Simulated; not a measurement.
# ZrO2 (Pca2_1): band structure with PBE+U

Aim: the band structure of ZrO2 with PBE+U.

All numbers are computed with an electronic-structure code; they aren't measurements. Logs are shortened: lines on timing, memory, paths and dates and some standing lists are left out, and cuts for length are marked.

### 1 The crystal as given

Symmetry: Pca2_1, No. 29, orthorhombic system. Conventional cell: a = 5.260 Å, b = 5.068 Å, c = 5.077 Å, α = 90.00°, β = 90.00°, γ = 90.00°. Zr (site symmetry 1) has 7 O at 2.05 to 2.26 Å as nearest neighbours. O (site symmetry 1) has 4 Zr at 2.11 to 2.26 Å as nearest neighbours. O (site symmetry 1) has 3 Zr at 2.05 to 2.15 Å as nearest neighbours.

Measurements of this composition are mostly on another form, of space group No. 14.

### 2 Band structure, PBE+U

Contents of input.yaml:

```yaml
crystal:
  lattice:
    - [5.26, 0.0, 0.0]
    - [0.0, 5.068, 0.0]
    - [0.0, 0.0, 5.077]
  atoms:
    - { symbol: Zr, position: [0.53, 0.733, 0.25] }
    - { symbol: Zr, position: [0.47, 0.267, 0.75] }
    - { symbol: Zr, position: [0.03, 0.267, 0.25] }
    - { symbol: Zr, position: [0.97, 0.733, 0.75] }
    - { symbol: O, position: [0.729, 0.463, 0.5] }
    - { symbol: O, position: [0.271, 0.537, 0.0] }
    - { symbol: O, position: [0.229, 0.537, 0.5] }
    - { symbol: O, position: [0.771, 0.463, 0.0] }
    - { symbol: O, position: [0.861, 0.932, 0.394] }
    - { symbol: O, position: [0.139, 0.068, 0.894] }
    - { symbol: O, position: [0.361, 0.068, 0.394] }
    - { symbol: O, position: [0.639, 0.932, 0.894] }
hamiltonian:
  xc: pbe
  pseudopotentials: { kind: paw }
  hubbard: { sites: [{ species: Zr, l: d, u_eff: 1.0 }] }
kpoints:
  mp_grid: { grid: [5, 5, 5] }
  band_path:
    path:
      - [[0.0, 0.0, 0.0], [0.0, 0.5, 0.0], [0.0, 0.5, 0.5], [0.0, 0.0, 0.5], [0.0, 0.0, 0.0], [0.5, 0.0, 0.0], [0.5, 0.5, 0.0], [0.5, 0.5, 0.5], [0.5, 0.0, 0.5], [0.5, 0.0, 0.0]]
      - [[0.0, 0.0, 0.5], [0.5, 0.0, 0.5]]
      - [[0.5, 0.5, 0.0], [0.0, 0.5, 0.0]]
      - [[0.0, 0.5, 0.5], [0.5, 0.5, 0.5]]
    npoints: 10
scf:
  occupations: { method: fermi_dirac, width: 0.05 }
  n_extra_bands: 30
output:
  forces: true
  stress: true
  eigenvalues: true
  fatbands: true
```

Potentials or basis: built-in PAW.

On the command line:

```bash
> dft run input.yaml --threads 4 --pin off --max-ram 11264MiB --backend cpu --events-out ev --progress --plain --runs-dir out
```

What it wrote:

```text
Warning: RAYON_NUM_THREADS=4 ignored (pool sized by the plan → 4); use --threads N
Zr: projections on atomic orbitals take those of the free atom [Ar 3d10] 4s2 4p6 4d2 5s2, of charge +0.00 (hamiltonian.pseudopotentials.projection_atoms); the dataset's partial waves leave at most 4.4e-6 of an orbital's norm unspanned inside its sphere
O: projections on atomic orbitals take those of the free atom [He] 2s2 2p4, of charge +0.00 (hamiltonian.pseudopotentials.projection_atoms); the dataset's partial waves leave at most 1.9e-8 of an orbital's norm unspanned inside its sphere
scf.n_extra_bands = 30 over 48 filled bands (N_el = 96.0): the run solves 78 bands
Engine: dft, aarch64-unknown-linux-gnu
Pseudopotentials: kind: paw
Pseudopotential: Zr, paw, valence charge 12, recommended cutoff 420 eV (normal), Zr.paw
Pseudopotential: O, paw, valence charge 6, recommended cutoff 420 eV (normal), O.paw
Functional definition: PBE
  parameter kappa = 0.804
  parameter beta = 0.06672455060314922
  exchange = pbe_x(kappa = kappa, mu = beta*pi^2/3)
  correlation = pbe_c(beta = beta)
Crystal: 12 atoms, lattice volume = 135.341 Å³
Basis set: ecut = 420 eV, 2629 PW (Γ), exchange–correlation on 72×72×72 points (8 copies of the dense FFT grid, shifted against one another)
Bands: 78, of which v1, the nominal top of the filled ones, is band 48 counted from 1 (47 counted from 0)
Symmetry: 4 space group operations
Space group: Pca21 (ITA 29), of the structure as read, at distance tolerance 5.1e-5 Å
k-points: 27 of 125 (time reversal used)
Non-local potential: Zr, projectors of the file, l = 0: 3, l = 1: 2, l = 2: 2, l = 3: 2
Non-local potential: O, projectors of the file, l = 0: 2, l = 1: 2, l = 2: 1
PAW form: soft (Blöchl's): semilocal exchange-correlation on the pseudo side does not see the compensation charge
PAW one-centre angular grid: Zr, 590 points (default); XC on 64 Gauss nodes
PAW one-centre angular grid: O, 110 points (default); XC on 64 Gauss nodes
Initial density: superposition of atomic densities (chi_scale 0.1, normalization cell, long waves of neutral atoms under a Hubbard term (reshape's long-wave potential 0.01 eV rms, cloud 2.41 Å wide))
Initial wavefunctions: pseudopotential atomic-orbital guess
Functional: x = pbe(κ = 0.804, μ = 0.2195149727645171), c = pbe(β = 0.06672455060314922)
SCF iter   1: F=—  HF=-21292.955130 eV  |F-HF|=—  |Δ(HF+E_count)|=         —  Δρ=6.20e-2  dr2=5.02e0  ethr=3.10e-3  ⟨swp⟩=5.0  Hψ=8175  notcnv=0  defer=135
preconditioner: auto → Resta (q_TF=auto, 2.577 Å⁻¹)  ε∞=3.2  [insulator: Δε(μ)=4.275 eV  Ē_g=20.393 eV  σ=0.050 eV  W_gap=1.00  n_scr=32 (ndim 8)  ℏωp=29.9 eV  f_vac=0.000  D(μ)=0.00/eV (n_scr^D=0)  ε∞_Penn≈3.2]
SCF iter   2: F=—  HF=-21292.349345 eV  |F-HF|=—  |Δ(HF+E_count)|=   6.06e-1  Δρ=3.63e-2  dr2=1.06e0  ethr=3.10e-3  ⟨swp⟩=2.3  Hψ=3148  notcnv=0  defer=636
SCF iter   3: F=—  HF=-21292.364881 eV  |F-HF|=—  |Δ(HF+E_count)|=   1.55e-2  Δρ=1.55e-2  dr2=3.25e-1  ethr=1.10e-3  ⟨swp⟩=2.0  Hψ=2274  notcnv=0  defer=636
SCF iter   4: F=—  HF=-21292.393406 eV  |F-HF|=—  |Δ(HF+E_count)|=   2.85e-2  Δρ=2.71e-3  dr2=7.97e-3  ethr=3.39e-4  ⟨swp⟩=2.0  Hψ=2432  notcnv=0  defer=636
SCF iter   5: F=—  HF=-21292.401170 eV  |F-HF|=—  |Δ(HF+E_count)|=   7.76e-3  Δρ=2.15e-3  dr2=5.41e-3  ethr=8.30e-6  ⟨swp⟩=2.0  Hψ=2521  notcnv=0  defer=636
SCF iter   6: F=—  HF=-21292.400382 eV  |F-HF|=—  |Δ(HF+E_count)|=   7.87e-4  Δρ=4.53e-4  dr2=2.24e-4  ethr=5.64e-6  ⟨swp⟩=2.3  Hψ=2852  notcnv=0  defer=631
SCF iter   7: F=—  HF=-21292.400635 eV  |F-HF|=—  |Δ(HF+E_count)|=   2.53e-4  Δρ=7.74e-5  dr2=5.95e-6  ethr=2.34e-7  ⟨swp⟩=2.0  Hψ=2280  notcnv=0  defer=631
SCF iter   8: F=—  HF=-21292.400646 eV  |F-HF|=—  |Δ(HF+E_count)|=   1.10e-5  Δρ=1.10e-5  dr2=1.45e-7  ethr=6.20e-9  ⟨swp⟩=2.0  Hψ=2910  notcnv=0  defer=631
SCF iter   9: F=-21292.400647 eV  HF=-21292.400647 eV  |F-HF|=2.52e-9  |Δ(HF+E_count)|=   1.97e-7  Δρ=2.48e-6  dr2=6.25e-9  ethr=1.04e-10  ⟨swp⟩=10.8  Hψ=10899  notcnv=0
SCF 1 converged in 9 iterations: F = -21292.400647 eV  dr2 = 6.25e-9
NSCF: frozen V_eff on 124 k-points
SCF converged after 9 iterations
Free energy (F): -21292.400647 eV
Harris-Foulkes:  -21292.400647 eV  (|F-HF|=2.52e-9)
Internal energy: -21292.400647 eV  (E = F + TS)
E sigma→0 (E₀):  -21292.400647 eV
Fermi energy:    13.365272 eV
--- Per-component energies (eV) ---
  E_band       = -292.258198
  E_kinetic    = 2754.830071
  E_local      = -4733.632986  (includes V_loc(G=0)·N_el)
  E_nonlocal   = 685.087045
  E_hartree    = 1566.023600
  E_xc         = -1248.610237
  E_vxc        = -1532.213545  (∫ρ·V_xc dr)
  E_hubbard    = 3.333442  (on-site DFT+U / exact-exchange correction)
  E_vhub       = 2.366362  (the Hubbard potential's part of the band-sum identity)
  E_paw        = -13076.176915  (= ΣΔE_a)
  E_vpaw       = -600.762903  (= ΣTr[D̂ρ^β])
  E_aug_tail   = 0.019921  (compensation charges beyond the density's cutoff)
  E_ewald      = -7243.274588
  E_smearing   = -0.000000  (= −TS)
  E_closure    = -0.000000  (closes the sum)
  Σ components = -21292.400647   (vs F -21292.400647, Δ=0.00e0)
--- Forces (eV/Å), atoms counted from 1 ---
  atom   1  Zr     0.00591330     0.19186230     0.11356063
  atom   2  Zr    -0.00591330    -0.19186230     0.11356063
  atom   3  Zr     0.00591330    -0.19186230     0.11356063
  atom   4  Zr    -0.00591330     0.19186230     0.11356063
  atom   5  O      0.11085328    -0.00081627    -0.09704892
  atom   6  O     -0.11085328     0.00081627    -0.09704892
  atom   7  O      0.11085328     0.00081627    -0.09704892
  atom   8  O     -0.11085328    -0.00081627    -0.09704892
  atom   9  O      0.17153895     0.09782192    -0.01651140
  atom  10  O     -0.17153895    -0.09782192    -0.01651140
  atom  11  O      0.17153895    -0.09782192    -0.01651140
  atom  12  O     -0.17153895     0.09782192    -0.01651140
  max |Σ_I F_I| component: 1.22e-6 eV/Å
--- Stress (GPa, compression-positive) ---
        7.778717       0.000000       0.000000
        0.000000       6.652562       0.000000
        0.000000       0.000000       7.588971
  P = ⅓ Tr σ = 7.3401 GPa (73.401 kbar)
--- Band table (eV; the first three rows and the last of 27) ---
  k-point 0: bands = ["-36.4218", "-36.3584", "-36.3577", "-36.3536", "-15.0182", "-15.0084", "-14.9942", "-14.5818", "-14.5098", "-14.4875", "-14.4714", "-14.4526", "-14.4294", "-14.3026", "-14.2866", "-14.2760", "-6.4163", "-5.2659", "-5.1292", "-5.1134", "-4.3626", "-4.3452", "-4.3253", "-4.1448", "6.1871", "6.2858", "6.3963", "6.7466", "6.9429", "6.9702", "8.3760", "8.3835", "8.4696", "8.5806", "8.8807", "9.0336", "9.3314", "9.3699", "9.4878", "9.8511", "10.0047", "10.1672", "10.2815", "10.4434", "10.6046", "11.0757", "11.2405", "11.3836", "15.9544", "15.9585", "16.1735", "16.4963", "16.5087", "16.7112", "16.9168", "17.2075", "17.3870", "17.6645", "17.8046", "17.9256", "18.1007", "18.1375", "18.7237", "19.1383", "19.3867", "20.0691", "20.7349", "20.7403", "20.8616", "23.7079", "24.4850", "24.5029", "24.6390", "24.9614", "25.3216", "25.9350", "26.0156", "26.0453"]
  k-point 1: bands = ["-36.4154", "-36.3600", "-36.3587", "-36.3581", "-14.9640", "-14.9629", "-14.9617", "-14.6336", "-14.5186", "-14.4996", "-14.4909", "-14.4538", "-14.4064", "-14.3372", "-14.3182", "-14.3018", "-6.2410", "-5.2432", "-5.1327", "-5.0926", "-4.4870", "-4.3432", "-4.3278", "-4.2116", "6.3001", "6.3655", "6.5785", "6.8347", "7.0303", "7.3536", "8.0983", "8.1784", "8.3798", "8.5538", "8.6543", "9.1307", "9.1440", "9.2998", "9.4043", "9.8721", "10.0236", "10.1097", "10.3040", "10.4870", "10.4895", "11.0305", "11.1860", "11.2905", "15.7753", "15.9537", "16.1223", "16.3859", "16.6396", "16.8116", "16.9119", "16.9687", "17.5959", "17.9420", "17.9648", "17.9959", "18.1916", "18.3145", "18.9147", "19.0986", "19.4392", "20.1438", "20.6012", "20.6307", "20.7292", "23.0552", "23.6243", "24.4361", "24.8954", "25.2099", "25.2783", "25.8639", "26.2932", "26.6477"]
  k-point 2: bands = ["-36.3983", "-36.3770", "-36.3592", "-36.3589", "-14.8732", "-14.8505", "-14.8323", "-14.7516", "-14.6249", "-14.5604", "-14.4776", "-14.4726", "-14.3878", "-14.3730", "-14.3560", "-14.3375", "-5.7916", "-5.2850", "-5.1930", "-5.1508", "-4.5621", "-4.3861", "-4.3394", "-4.3340", "6.4229", "6.6610", "7.0967", "7.1852", "7.4962", "7.6196", "7.6861", "7.7177", "7.8725", "8.5737", "8.5969", "8.7923", "9.1117", "9.3187", "9.4514", "9.4527", "9.4529", "9.9366", "10.4182", "10.5166", "10.8793", "11.0296", "11.1160", "11.1541", "15.5786", "15.7341", "16.0178", "16.1763", "16.8840", "16.9244", "16.9323", "17.0172", "17.8937", "17.9737", "18.0731", "18.0794", "18.3677", "18.5113", "19.3372", "19.5556", "19.7668", "20.3094", "20.3537", "20.3690", "20.4297", "21.3921", "23.7007", "24.0462", "25.3260", "25.3740", "25.3751", "25.5480", "26.7826", "27.2512"]
  k-point 26: bands = ["-36.3780", "-36.3718", "-36.3677", "-36.3655", "-14.9846", "-14.9669", "-14.9456", "-14.9148", "-14.4572", "-14.4319", "-14.4041", "-14.3882", "-14.3662", "-14.3526", "-14.3379", "-14.3271", "-5.5746", "-5.4592", "-5.3913", "-5.3641", "-4.3922", "-4.3303", "-4.3150", "-4.2383", "7.0234", "7.2116", "7.2686", "7.3149", "7.4215", "7.4807", "7.5944", "7.7188", "8.3799", "8.6131", "8.7718", "8.8303", "9.0970", "9.2010", "9.3669", "9.5966", "9.7624", "9.8625", "9.8958", "10.0867", "10.3625", "10.5776", "10.6204", "10.7874", "15.4582", "15.7025", "15.7166", "15.9563", "16.4734", "16.6014", "16.7132", "16.8976", "17.3107", "17.5769", "17.6675", "17.9629", "18.9950", "19.1861", "19.2216", "19.4691", "20.2885", "20.5245", "20.6102", "20.6801", "21.9131", "22.4532", "22.5923", "22.6982", "24.5830", "24.8961", "25.0166", "25.2781", "28.2106", "28.3984"]
Occupation matrices written to <dir>
```

Wall time 50 s (4 threads of Arm Neoverse V2, shared host); peak memory 1.4 GiB.

Results:

```
Free energy             : -21292.4006 eV
Pressure                : 7.3 GPa
Largest force           : 0.223 eV/Å
Band gap on the k mesh  : 4.05 eV, indirect (least direct gap 4.25 eV)
Band gap along the path : 4.05 eV, indirect (least direct gap 4.17 eV)
```

Forces on the atoms (eV/Å):
```
Zr   0.006  0.192  0.114
Zr  -0.006 -0.192  0.114
Zr   0.006 -0.192  0.114
Zr  -0.006  0.192  0.114
O    0.111 -0.001 -0.097
O   -0.111  0.001 -0.097
O    0.111  0.001 -0.097
O   -0.111 -0.001 -0.097
O    0.172  0.098 -0.017
O   -0.172 -0.098 -0.017
O    0.172 -0.098 -0.017
O   -0.172  0.098 -0.017
```

Levels at the corners of the path, in eV from the valence-band top:
```
point  band 46  band 47  band 48  band 49  band 50  band 51
    Γ    -0.31    -0.14     0.00     4.57     4.57     4.79
    X    -0.43    -0.18    -0.13     4.05     4.47     4.59
    S    -0.96    -0.38    -0.38     4.14     4.14     4.43
    Y    -0.40    -0.26    -0.26     4.22     4.22     4.70
    Γ    -0.31    -0.14     0.00     4.57     4.57     4.79
    Z    -0.68    -0.45    -0.45     4.72     4.72     5.06
    U    -0.76    -0.50    -0.50     4.36     4.36     4.61
    R    -0.84    -0.84    -0.84     4.24     4.24     4.24
    T    -0.72    -0.72    -0.72     4.67     4.67     4.67
    Z    -0.68    -0.45    -0.45     4.72     4.72     5.06
    Y    -0.40    -0.26    -0.26     4.22     4.22     4.70
    T    -0.72    -0.72    -0.72     4.67     4.67     4.67
    U    -0.76    -0.50    -0.50     4.36     4.36     4.61
    X    -0.43    -0.18    -0.13     4.05     4.47     4.59
    S    -0.96    -0.38    -0.38     4.14     4.14     4.43
    R    -0.84    -0.84    -0.84     4.24     4.24     4.24
```

Eigenvalues of the final occupation matrices:
| site | spin | trace | eigenvalues |
| --- | --- | --- | --- |
| site 1 | 1 | 1.08 | 0.16 0.17 0.22 0.26 0.27 |
| site 2 | 1 | 1.08 | 0.16 0.17 0.22 0.26 0.27 |
| site 3 | 1 | 1.08 | 0.16 0.17 0.22 0.26 0.27 |
| site 4 | 1 | 1.08 | 0.16 0.17 0.22 0.26 0.27 |

Caveat: the pressure holds a Pulay correction of +0.7 GPa for the finite cutoff.
